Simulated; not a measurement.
# SnP: a single-point run

The task is a single-point run on SnP. The structure is shown as the input types it.

Method: DFT, LDA, all-electron LAPW, scalar-relativistic.

1 further run of the same task is left out (it didn't finish).

## Step 1: The structure to begin with

The structure is tetragonal, space group I4mm (No. 107). The conventional cell has a = 3.881 Å, b = 3.881 Å, c = 6.041 Å, α = 90.00°, β = 90.00°, γ = 90.00°. Sn (site symmetry 4mm) is surrounded by 5 P at 2.59 to 2.78 Å. P (site symmetry 4mm) has 5 Sn at 2.59 to 2.78 Å as nearest neighbours.

Structure file:

```
Sn P
1.0
    -1.94071    1.94071    3.02073
     1.94071   -1.94071    3.02073
     1.94071    1.94071   -3.02073
Sn P
1 1
Cartesian
  0.0000 0.0000 0.0000
  0.0000 0.0000 2.5857
```

## Step 2: Input and run

The input, input.yaml:

```yaml
crystal:
  lattice:
    - [-1.940706838, 1.940706838, 3.0207347625]
    - [1.940706838, -1.940706838, 3.0207347625]
    - [1.940706838, 1.940706838, -3.0207347625]
  atoms:
    - { symbol: Sn, position: [0.0, 0.0, 0.0] }
    - { symbol: P, position: [0.428, 0.428, 0.0] }
kpoints:
  mp_grid: { grid: [1, 1, 1] }
scf:
  occupations: { method: fermi_dirac, width: 0.05 }
  max_iter: 100
hamiltonian:
  xc: lda
  pseudopotentials: { kind: all_electron, lapw: { basis_error: 0.0005 } }
output:
  forces: true
  stress: true
  eigenvalues: true
```

The run is started by

```sh
$ dft run input.yaml --threads 1 --pin off --max-ram 2048MiB --backend cpu --events-out ev --progress --plain --runs-dir out
```

**Question.** How will this run end, and is anything wrong with its input?

The program finished normally. It gives a pressure of 71 GPa and a largest force of 3.1 eV/Å, which is large; a structure far from rest gives such values too, whatever the setting.

Look at the input: kpoints.mp_grid.grid is [1, 1, 1]. The zone is sampled at a single point, which suits only large cells or molecules.

Run again and compare: set kpoints.mp_grid.grid to [13, 13, 13].

Timing: of two timed runs behind this (inputs of 2 atoms), the shorter needed 1.5 s of wall time and the longer 78 s, on one thread of Arm Neoverse V1. The hosts were shared with other jobs. The program was a development build.
